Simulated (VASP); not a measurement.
Wanted: the native input for a VASP 6.6.1 run.

| Quantity | Value |
| --- | --- |
| Task | single point |
| Functional | PBE |
| Potentials or basis | VASP PAW PBE potentials, release 64 (Cs_sv, Br) |
| Cutoff | 520 eV |
| k mesh | 6 × 6 × 6 |
| Occupations | gaussian, width 0.05 eV |
| Spin | no spin polarisation |
| Dipole correction | no |
| Further INCAR settings | ALGO = Normal; EDIFF = 1e-06; NBANDS = 15 |

The structure of CsBr lies in POSCAR:

```
CsBr
1.0
    4.2860000000      0.0642900000      0.0000000000
    0.0642900000      4.2860000000      0.0000000000
    0.0000000000      0.0000000000      4.2860000000
Cs Br
1 1
Direct
    0.0000000000      0.0000000000      0.0000000000
    0.5000000000      0.5000000000      0.5000000000
```

The cell isn't the ideal one: strain +0.0300 x Voigt [0, 0, 0, 0, 0, 1], atoms carried along.

The input as run:

INCAR

```
SYSTEM = CsBr
PREC     = Accurate       ! precision mode
ENCUT    = 520            ! plane-wave cutoff, eV
EDIFF    = 1E-6           ! SCF threshold, eV
ISMEAR   = 0              ! smearing method
SIGMA    = 0.05           ! smearing width, eV
LREAL    = .False.        ! projectors in reciprocal space
LASPH    = .True.         ! aspherical terms in the spheres
NELM     = 60             ! most SCF steps
ALGO     = Normal         ! electronic algorithm
ISIF     = 2              ! what is computed and relaxed
LWAVE    = .False.        ! write WAVECAR
LCHARG   = .False.        ! write CHGCAR
GGA      = PE             ! functional
NBANDS   = 15             ! bands
```

KPOINTS

```
regular mesh
0
Gamma
  6 6 6
  0 0 0
```

Potentials or basis: VASP PAW PBE potentials, release 64 (Cs_sv, Br).

The run is started by

```bash
$ cat potpaw_PBE.64/Cs_sv/POTCAR potpaw_PBE.64/Br/POTCAR > POTCAR
$ mpirun -np 1 vasp_std > vasp.out
```

It gave:

```
Pressure               : 1.1 GPa
Band gap on the k mesh : 4.51 eV, direct
```

Caveat: spin-orbit coupling is left out, which moves the levels of the heavy elements.

Wall time 21 s on 1 thread of AMD EPYC 9R45 96-Core Processor (Zen 5), with other jobs on the host, peak memory 0.18 GiB.
